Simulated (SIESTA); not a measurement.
## MoN2: equation of state with PBEsol

The system is MoN2.

```xyz
6
Lattice="5.3647 -1.8690 0.0000 5.3647 1.8690 0.0000 -1.5858 0.0000 3.8732" Properties=species:S:1:pos:R:3 pbc="T T T"
Mo    6.1302    0.0000    1.1923
Mo    3.0134    0.0000    2.6809
N     4.9368    0.0000    3.2725
N     4.2068    0.0000    0.6007
N     8.0594    0.0000    2.1556
N     1.0842    0.0000    1.7177
```

The cell comes from a database or a generator and needn't be the stable form of this composition.

```
Program             : SIESTA 5.4.2
Task                : equation of state
Functional          : PBEsol
Potentials or basis : PseudoDojo 0.4 standard (PBEsol files)
Basis               : DZP (energy shift 0.003 Ry; two zetas on semicore shells)
Grid cutoff         : 800 Ry
Energy shift        : 0.003 Ry
k mesh              : 8 × 8 × 7
Occupations         : fermi-dirac, width 0.05 eV
Spin                : no spin polarisation
```

```json
{
 "Equilibrium volume": "12.80 Å³/atom",
 "Bulk modulus at fixed shape and positions": "237 GPa",
 "Pressure derivative of the bulk modulus": "4.3"
}
```

Energy against volume, from the lowest point:
```
volume (Å³/atom)  energy (meV/atom)
          12.168              24.36
          12.427               7.65
          12.686               0.00
          12.945               0.49
          13.204               8.30
          13.463              22.66
          13.722              42.93
```

All runs of the series together: 26 min on 1 thread of Arm Neoverse V2 (shared host).

Caveat: the cell was scaled at fixed shape and fractional positions, which overstates the stiffness of a crystal with free parameters, most of all of layers and chains; the basis of atomic orbitals isn't converged, which shifts pressures, moduli and gaps.
